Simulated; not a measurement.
ScAs:

```
CELL_PARAMETERS angstrom
0.00000 2.73200 2.73200
2.73200 0.00000 2.73200
2.73200 2.73200 0.00000
ATOMIC_POSITIONS crystal
As 0.50000 0.50000 0.50000
Sc 0.00000 0.00000 0.00000
```

- Program: an electronic-structure code
- Task: relaxation of cell and atoms
- Functional: PBE
- Dispersion: D3(BJ)
- Potentials or basis: built-in PAW
- Cutoff: 420 eV (not typed: the program's choice for these potentials)
- k mesh: 8 × 8 × 8
- Occupations: fermi-dirac, width 0.05 eV
- Spin: no spin polarisation

At the start: volume 20.39 Å³/atom.

Task: How do energy, volume and symmetry change on relaxing?

Result: It ends after 5 steps and the volume is 19.78 Å³/atom (-3.0 %); space group Fm-3m (No. 225, to 0.05 Å).

Step by step:
| step | energy change (eV) | largest force (eV/Å) | volume (Å³) |
| --- | --- | --- | --- |
| 1 | 0.0000 | 0.0000 | 40.78 |
| 2 | -0.0053 | 0.0000 | 38.71 |
| 3 | -0.0106 | 0.0000 | 39.60 |
| 4 | -0.0106 | 0.0000 | 39.56 |
| 5 | -0.0105 | 0.0000 | 39.56 |

Final structure:
```yaml
crystal:
  lattice:
    - [0.00000, 2.70440, 2.70440]
    - [2.70440, 0.00000, 2.70440]
    - [2.70440, 2.70440, 0.00000]
  atoms:
    - { symbol: As, position: [0.50000, 0.50000, 0.50000] }
    - { symbol: Sc, position: [0.00000, 0.00000, 0.00000] }
```

Caveat: the plane-wave basis is chosen anew once the cell has moved, so the energies of steps on either side of that aren't comparable.

Run time: the PBE+D3(BJ) cell relaxation behind this (2 atoms in its input) took 1.6 s on 2 threads of AMD EPYC 9R45 (Zen 5), with a peak memory of 0.4 GiB. The command was `dft run input.yaml --threads 2 --pin off --max-ram 5632MiB --backend cpu --events-out ev --progress --plain --runs-dir out`. The host was shared with other jobs. The program was a development build.
